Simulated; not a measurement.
**Orbital-resolved density of states of YZn**

```
CELL_PARAMETERS angstrom
3.56237 0.00000 0.00000
0.00000 3.56237 0.00000
0.00000 0.00000 3.56237
ATOMIC_POSITIONS crystal
Y 0.00000 0.00000 0.00000
Zn 0.50000 0.50000 0.50000
```

Atoms are numbered in the order listed.

Structure from Materials Project entry mp-2516 (possibly hypothetical), not relaxed further.

Spin polarisation is left out, and whether a magnetic state lies lower isn't shown here.

Level of theory: DFT, PBEsol, all-electron LAPW, scalar-relativistic.

Numerical set-up: a Γ-centred 10×10×10 k mesh, Fermi–Dirac smearing of 0.05 eV, basis error target 0.5 meV/atom, no spin polarisation.

States per eV for one atom of each kind, in 0.4 eV bins named by their centres, from the Fermi level, projected on a minimal set of Löwdin-orthogonalised atomic shells; orbitals are real harmonics on the Cartesian axes, equal curves share a column, and empty bins are left out, as is all above 3.3 eV, near the top of the computed bands.

Y1 4d:

```
# E all dz2=dx2-y2 dxz=dyz=dxy
-7.1 0.12 0.03 0.02
-6.7 0.10 0.01 0.03
-5.9 0.01 0.00 0.00
-5.5 0.03 0.00 0.01
-5.1 0.05 0.00 0.02
-4.7 0.11 0.01 0.03
-4.3 0.29 0.01 0.09
-3.9 0.52 0.00 0.17
-3.5 0.21 0.00 0.07
-3.1 0.12 0.01 0.03
-2.7 0.12 0.03 0.02
-2.3 0.16 0.06 0.01
-1.9 0.29 0.09 0.04
-1.5 0.93 0.14 0.21
-1.1 1.12 0.17 0.26
-0.7 0.76 0.13 0.17
-0.3 0.94 0.23 0.16
0.1 1.80 0.66 0.16
0.5 0.79 0.30 0.07
0.9 0.62 0.24 0.05
1.3 2.12 0.63 0.28
1.7 1.33 0.18 0.32
2.1 1.66 0.13 0.46
2.5 1.25 0.19 0.29
2.9 1.71 0.22 0.43
```

Zn2 3d:

```
# E all dz2=dx2-y2 dxz=dyz=dxy
-7.1 9.58 1.92 1.91
-6.7 15.07 3.00 3.03
-6.3 0.01 0.00 0.00
-5.9 0.01 0.00 0.00
-5.5 0.01 0.00 0.00
-5.1 0.01 0.00 0.00
-4.7 0.01 0.00 0.00
-4.3 0.03 0.01 0.00
-3.9 0.03 0.02 0.00
-3.5 0.01 0.00 0.00
-1.9 0.01 0.00 0.00
-1.5 0.01 0.00 0.00
-1.1 0.02 0.01 0.00
-0.7 0.01 0.00 0.00
-0.3 0.01 0.01 0.00
0.1 0.02 0.01 0.00
0.5 0.01 0.00 0.00
0.9 0.01 0.00 0.00
1.3 0.02 0.00 0.01
1.7 0.01 0.00 0.00
2.1 0.01 0.00 0.00
2.5 0.01 0.00 0.00
2.9 0.02 0.00 0.01
```

Y1 5s:

```
# E all
-7.1 0.05
-6.7 0.07
-6.3 0.10
-5.9 0.12
-5.5 0.14
-5.1 0.15
-4.7 0.16
-4.3 0.14
-3.9 0.04
-3.5 0.01
-3.1 0.03
-2.7 0.08
-2.3 0.14
-1.9 0.20
-1.5 0.34
-1.1 0.35
-0.7 0.08
-0.3 0.02
0.1 0.01
0.5 0.01
0.9 0.02
1.3 0.23
1.7 0.18
2.1 0.16
2.5 0.12
2.9 0.06
```

Zn2 4s:

```
# E all
-7.1 0.02
-6.7 0.07
-6.3 0.08
-5.9 0.12
-5.5 0.16
-5.1 0.22
-4.7 0.33
-4.3 0.63
-3.9 0.58
-3.5 0.16
-3.1 0.06
-2.7 0.04
-2.3 0.04
-1.9 0.04
-1.5 0.04
-1.1 0.05
-0.7 0.04
-0.3 0.03
0.1 0.03
0.5 0.03
0.9 0.04
1.3 0.08
1.7 0.11
2.1 0.06
2.5 0.03
2.9 0.04
```

Time and hardware: the run behind this (2 atoms in its input) took 42 s (wall time) on one thread of Arm Neoverse N1, with a peak memory of 0.36 GiB. The command was `dft run input.yaml --threads 1 --pin off --max-ram 2048MiB --backend cpu --events-out ev --progress --plain --runs-dir out`. The host was shared, so the time is rough. The program was a development build.
